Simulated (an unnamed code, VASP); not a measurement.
# Two plane-wave programs on CuI

File INCAR:

```
SYSTEM = CuI
ALGO = Normal ; EDIFF = 1E-8
ENCUT = 520 ; GGA = PE
ISIF = 2 ; ISMEAR = -1
LASPH = .TRUE. ; LCHARG = .FALSE.
LEFG = .TRUE. ; LREAL = .FALSE.
LWAVE = .FALSE. ; NBANDS = 26
NELM = 100 ; PREC = Accurate
SIGMA = 0.02
```

The input KPOINTS:

```
k-points
0
G
  7 7 4
  0 0 0
```

Contents of POSCAR:

```
CuI
1.0
    4.2436967527      0.0000000000      0.0000000000
   -2.1218483763      3.6751491938      0.0000000000
    0.0000000000      0.0000000000      6.9883561500
Cu I
2 2
Direct
    0.6666666667      0.3333333333      0.8726787200
    0.3333333333      0.6666666667      0.3726787200
    0.6666666667      0.3333333333      0.5023212800
    0.3333333333      0.6666666667      0.0023212800
```

Input for the unnamed code:

```yaml
crystal:
  lattice:
    - [4.2436967527, 0.0, 0.0]
    - [-2.1218483763, 3.6751491938, 0.0]
    - [0.0, 0.0, 6.98835615]
  atoms:
    - { symbol: Cu, position: [0.6666666667, 0.3333333333, 0.87267872] }
    - { symbol: Cu, position: [0.3333333333, 0.6666666667, 0.37267872] }
    - { symbol: I, position: [0.6666666667, 0.3333333333, 0.50232128] }
    - { symbol: I, position: [0.3333333333, 0.6666666667, 0.00232128] }
kpoints:
  mp_grid: { grid: [7, 7, 4] }
  band_path:
    path:
      - [0.0, 0.0, 0.0]
      - [0.5, 0.0, 0.0]
      - [0.3333333333, 0.3333333333, 0.0]
      - [0.0, 0.0, 0.0]
      - [0.0, 0.0, 0.5]
      - [0.5, 0.0, 0.5]
      - [0.3333333333, 0.3333333333, 0.5]
      - [0.0, 0.0, 0.5]
      - [0.5, 0.0, 0.5]
    npoints: 8
scf:
  occupations: { method: fermi_dirac, width: 0.02 }
hamiltonian:
  xc: pbe
  pseudopotentials: { kind: paw }
output:
  forces: true
  stress: true
  eigenvalues: true
  efg: { contact_densities: true }
  populations: true
  bader: true
  dos: { projected: true, de: 0.2, e_range: [-14, 8] }
  write_density: true
  write_potential: true
  elf: true
  volumetric_format: npy
```

Alike in both runs: task electric field gradients; functional PBE; k mesh 7 × 7 × 4; occupations fermi-dirac, width 0.02 eV; no spin polarisation.

|  | VASP | unnamed code |
| --- | --- | --- |
| version | VASP 6.6.1 | unnamed code |
| potentials or method | VASP PAW PBE potentials, release 64 (Cu, I) | PAW with the unnamed code's default frozen-core files, scalar-relativistic |
| plane-wave cutoff (eV) | 520 | 420 |
| valence electrons in the cell | 36 | 72 |

The unnamed code gave:

* gap on the k mesh at the Fermi level (eV): 1.22
* pressure (GPa): 1.3
* largest component of the traceless stress (GPa): 0.23
* rms of the force components (eV/Å): 0.026
* Vzz of the field gradient on the site that differs most (V/Å²): -2.1

Problem. Which values does VASP return?

Solution. gap on the k mesh at the Fermi level (eV): 1.25; pressure (GPa): 1.3; largest component of the traceless stress (GPa): 0.23; rms of the force components (eV/Å): 0.026; Vzz of the field gradient on the site that differs most (V/Å²): -2.9.

Atom by atom the forces differ by 0.000 eV/Å (rms over components). The functional is the same, so the differences come from potentials, cutoffs and numerics. The two sets of potentials don't hold the same shells in valence. The unnamed code warned: «gradients_without_spin_orbit».

Caveats: spin-orbit coupling is left out, which moves the levels of the heavy elements. As with any semilocal functional, this PBE gap is likely too small.

Time and hardware:

|  | unnamed code | VASP |
| --- | --- | --- |
| wall time | 77 s | not given |
| run on | 1 thread | 1 core |
| processor | not recorded | Intel Xeon Platinum 8488C (Sapphire Rapids) |
| launch command | `dft run input.yaml --threads 1 --pin off --max-ram 4096MiB --backend cpu --events-out ev --progress --plain --runs-dir out` | `mpirun -np 1 vasp_std > vasp.out` |

Each time is that of a single run on a shared host, so it is rough. A time includes anything else that the run computed. The unnamed code was a development build.
